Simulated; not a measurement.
## BaSi$_{2}$: Boltzmann equation against the high-temperature formula, calculated with an electronic-structure code

Space group P-3m1 (No. 164), 3 atoms in the cell of the first input below: a = 4.068 Å, b = 4.068 Å, c = 5.347 Å, α = 90.00°, β = 90.00°, γ = 120.00°.

The structure is a measured one, not always of the ambient phase, relaxed without spin–orbit coupling to zero pressure (pressure 0.0 GPa with this functional, without spin–orbit coupling). Functional: PBE.

Input:

```yaml
crystal:
  lattice:
    - [4.0679327614, 0.0, 0.0]
    - [-2.0339663807, 3.5229331122, 0.0]
    - [0.0, 0.0, 5.3466806162]
  atoms:
    - { symbol: Ba, position: [0.0, 0.0, 0.0] }
    - { symbol: Si, position: [0.3333333333, 0.6666666667, 0.4354279576] }
    - { symbol: Si, position: [0.6666666667, 0.3333333333, 0.5645720424] }
basis:
  ecutwfc: 420
  ecutrho_ratio: 4
kpoints:
  mp_grid: { grid: [10, 10, 6] }
hamiltonian:
  xc: pbe
scf:
  occupations: { method: methfessel_paxton, width: 0.2 }
output: {}
phonons:
  supercell: [2, 2, 2]
  qpath:
    path:
      - [[0.0, 0.0, 0.0], [0.5, 0.0, 0.0], [0.33333333, 0.33333333, 0.0], [0.0, 0.0, 0.0], [0.0, 0.0, 0.5], [0.5, 0.0, 0.5], [0.33333333, 0.33333333, 0.5], [0.0, 0.0, 0.5]]
      - [[0.5, 0.0, 0.5], [0.5, 0.0, 0.0]]
      - [[0.33333333, 0.33333333, 0.5], [0.33333333, 0.33333333, 0.0]]
    npoints: 6
  electrical_resistivity: { mesh: [20, 20, 12], temperatures: [50, 100, 200, 300, 500] }
  superconductivity: { mesh: [20, 20, 12], eliashberg_equations: false }
```

```bash
dft run input.yaml --threads 8 --pin off --max-ram 15360MiB --backend cpu --events-out ev --progress --plain --runs-dir out
```

Time: 4.1 min on 8 threads of Arm Neoverse V1 (shared host), peak memory 3.5 GiB.

λ_tr,xx from the finest mesh down: 0.339, 0.330, 0.339. The next coarser mesh moves the resistivity at 300 K by 9 % along the axis that moves most.

The run gives λ_tr,xx = 0.339 and a Drude plasma energy ħω_p,xx = 3.86 eV.

Question: Estimate the resistivity along x at 300 K from the high-temperature formula.

Answer: ħ/τ = 2π λ_tr k_B T = 0.0551 eV and ρ = 1/(ε0 ω_p² τ) = 27.50 μΩ cm. The Boltzmann solution gives 25.37 μΩ cm, so the estimate is 8 % high, which is less than the mesh moves the solution along x.

| T (K) | ρ_xx (μΩ cm) | ρ_zz (μΩ cm) | formula, xx | R_H, field along x (10⁻¹¹ m³/C) | R_H, field along z (10⁻¹¹ m³/C) |
| --- | --- | --- | --- | --- | --- |
| 50 | 1.01 | 1.82 | 4.58 | – | – |
| 100 | 5.01 | 9.05 | 9.17 | -23.3* | -29.6 |
| 200 | 15.28 | 27.36 | 18.33 | -31.5* | -40.4 |
| 300 | 25.37 | 45.19 | 27.50 | -32.1* | -41.9 |
| 500 | 44.72 | 79.74 | 45.83 | -33.1* | -44 |

A star marks Hall coefficients that aren't converged: the next coarser mesh moves them by over a fifth (field along x at 300 K: -32.12 against -22.38). R_H depends on the direction of the field. A dash marks a Hall coefficient that the run withholds. At 300 K the next coarser mesh moves R_H by up to 30 %.

At 50 K the solution is 0.22 times the linear formula, and at 500 K 0.98 times. The formula is meant for temperatures above the phonon energies and for bands that vary little within k_B T.

Caveats: no spin-orbit coupling, which matters for these elements; not converged in the fine mesh; small supercell, couplings not converged in it.

The Boltzmann resistivity along x approaches the linear formula from below as temperature rises, from 0.22 times its value at 50 K to 0.98 times at 500 K. This is the usual Bloch-Grüneisen behaviour: on cooling, the phonons that scatter carriers through large angles freeze out, whereas the formula treats every mode as classically populated. Because both estimates draw on the same electron-phonon coupling, their convergence supports the high-temperature approximation, not the coupling strength itself.

Resistivity is higher along z at every temperature, and the ratio between the two directions hardly changes. This suggests that the anisotropy comes mainly from the Fermi velocities, with carriers moving more easily within the covalently bonded silicon layers than across the barium between them. The negative Hall coefficient for field along z points to electron-weighted transport, but in a metal that may have several Fermi-surface sheets it doesn't give a carrier density. In a real sample, defect scattering would add a residual resistivity, most visible at the lowest temperatures.
